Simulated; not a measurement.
Run this with the program's Python interface and show what comes out.

Input file `zngep2.vasp`:
```text
ZnGeP2
1.0
   3.84694900    0.00000000    0.00000000
   0.00000000    3.84694900    0.00000000
   0.00000000    0.00000000    5.51597100
Zn Ge P
1 1 2
Direct
   0.00000000    0.00000000    0.00000000
   0.50000000    0.50000000    0.50000000
   0.00000000    0.50000000    0.24621000
   0.50000000    0.00000000    0.75379000
```

`zngep2.py`
```python
"""DFPT phonons of ZnGeP2."""

from pathlib import Path
import warnings

import dft as az
from ase.io import read
import numpy as np


def main() -> None:
    warnings.simplefilter("ignore", az.DeckWarning)

    atoms = read("zngep2.vasp", format="vasp")
    xtal = az.Crystal.from_ase(atoms)

    base = (
        xtal.calculation()
        .functional("lda")
        .occupations("fermi_dirac", width=0.05)
        .kpoints(6, 6, 4)
        .phonons("dfpt", points=[(0, 0, 0), (0.5, 0, 0)])
    )
    done = base.run(threads=1, runs_dir="runs")
    ph = done.phonons

    for q in ph.qpoints:
        print("q =", np.round(q.q_frac, 3), "1/cm:", " ".join(f"{w:.1f}" for w in q.omega_inv_cm))


if __name__ == "__main__":
    main()
```

```console
$ python zngep2.py
q = [0. 0. 0.] 1/cm: -0.0 -0.0 0.0 97.3 97.3 204.8 315.1 315.1 325.7 325.7 336.1 346.0
q = [0.5 0.  0. ] 1/cm: 84.4 96.1 121.3 122.8 173.6 178.6 307.9 310.1 312.0 324.5 344.0 364.6
```

What to keep in mind:
- The cell isn't relaxed first, so the values belong to this volume.
- The mesh is modest for a metal, so energies can be off by several to tens of meV an atom and pressures by half a GPa or more; differences at equal mesh fare better.
- No non-analytic term is added, so at the zone centre the longitudinal optical modes of a polar crystal aren't split off.
- The structure comes from a database of computed cells and needn't be a stable or known phase.
- The structure is taken as given; imaginary modes can come from an unrelaxed or unstable start.
- Processor time in the engine: 2.2 min on 1 thread of Intel(R) Xeon(R) Processor @ 2.30GHz, with other jobs on the host, peak memory 0.82 GiB.
